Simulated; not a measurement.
WS2 (Tungstenite):

```
W S
1.0
     3.18000    0.00000    0.00000
    -1.59000    2.75396    0.00000
     0.00000    0.00000   12.50000
W S
2 4
Direct
  0.66667 0.33333 0.75000
  0.33333 0.66667 0.25000
  0.66667 0.33333 0.37500
  0.33333 0.66667 0.87500
  0.66667 0.33333 0.12500
  0.33333 0.66667 0.62500
```

Base run:

```yaml
Program: an electronic-structure code
Functional: PBEsol
Potentials_or_basis: all-electron LAPW, scalar-relativistic
Cutoff: 259 eV
Density_cutoff: 1037 eV
Basis_error_allowed: 0.002 eV/atom
k_mesh: 10 × 10 × 3
Occupations: fermi-dirac, width 0.05 eV
Spin: no spin polarisation
```

Its results: band gap on the k mesh 1.08 eV, indirect (least direct gap 2.08 eV); pressure -2.7 GPa; largest force 0.151 eV/Å.

**Question.** The run is repeated on the same cell with these changes: functional from PBEsol to r2SCAN. What comes out?

**Answer.** Band gap on the k mesh 1.23 eV, indirect (least direct gap 2.21 eV); pressure 0.3 GPa; largest force 0.113 eV/Å.

r2SCAN gives the wider gap, since meta-GGAs in the generalised Kohn-Sham scheme recover part of the derivative discontinuity.

Caveats: spin-orbit coupling is left out, which moves the levels of the heavy elements; this functional lacks dispersion, which binds the layers, so the pressure and a relaxed spacing across them are unreliable (some runs).

A k mesh can miss the band edges.

Not every run made on this cell is shown here.

Wall time of the runs with 6 atoms in the input: PBEsol band structure, 29 s; r2SCAN band structure, 33 s. They ran on 4 threads of Arm Neoverse V2. Launch command: `dft run input.yaml --threads 4 --pin off --max-ram 12288MiB --backend cpu --events-out ev --progress --plain --runs-dir out`. The times give a sense of scale, and aren't a controlled comparison. The hosts were shared, so the times are rough. The program was a development build.
